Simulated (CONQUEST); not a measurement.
Pd under changes of volume

One of the cells (15.045 Å³/atom); the others are scaled copies at fixed shape and fractional positions:

```
CELL_PARAMETERS angstrom
2.77100 0.00000 0.00000
0.00000 2.77100 0.00000
0.00000 0.00000 3.91878
ATOMIC_POSITIONS crystal
Pd 0.00000 0.00000 0.00000
Pd 0.50000 0.50000 0.50000
```

| Quantity | Value |
| --- | --- |
| Program | CONQUEST 1.3 |
| Functional | PBEsol |
| Potentials or basis | PseudoDojo NC PBEsol, DZP, grid of 32 × 32 × 40 points |
| k mesh | 8 × 8 × 6 |
| Occupations | fermi-dirac, width 0.05 eV |
| Spin | no spin polarisation |

| volume (Å³/atom) | energy over the lowest point (meV/atom) | pressure (GPa) |
| --- | --- | --- |
| 13.865 | 35.94 | 14.3 |
| 14.160 | 14.94 | 8.9 |
| 14.750 | 0.00 | -0.3 |
| 15.045 | ? | ? |
| 15.340 | 15.60 | -7.5 |
| 15.635 | 32.14 | -10.2 |

**Question.** What does the run at 15.045 Å³/atom give?

**Answer.** Energy over the lowest point 4.40 meV/atom; pressure -4.2 GPa.

Worked out: A Birch-Murnaghan fit of order 3 (a polynomial in V^(-2/3)) to the other rows has its minimum at 14.72 Å³/atom with B0 = V·E''(V) = 205 GPa and B' = 5.3. It gives 4.51 meV/atom at 15.045 Å³/atom, against the run's 4.40, and -dE/dV = -4.2 GPa, against -4.2.

Energies are extrapolated to zero smearing.

Caveats: the basis of atomic orbitals isn't converged, which shifts pressures, moduli and gaps; the run breaks the cell's symmetry a little.

Run times: 6 timed runs behind this (PBEsol equation of state) took 35 to 43 s of wall time each (median 37 s), on one thread of AMD EPYC 9R45 (Zen 5). Launch command: `Conquest`. The hosts were shared with other jobs, which can slow a run.
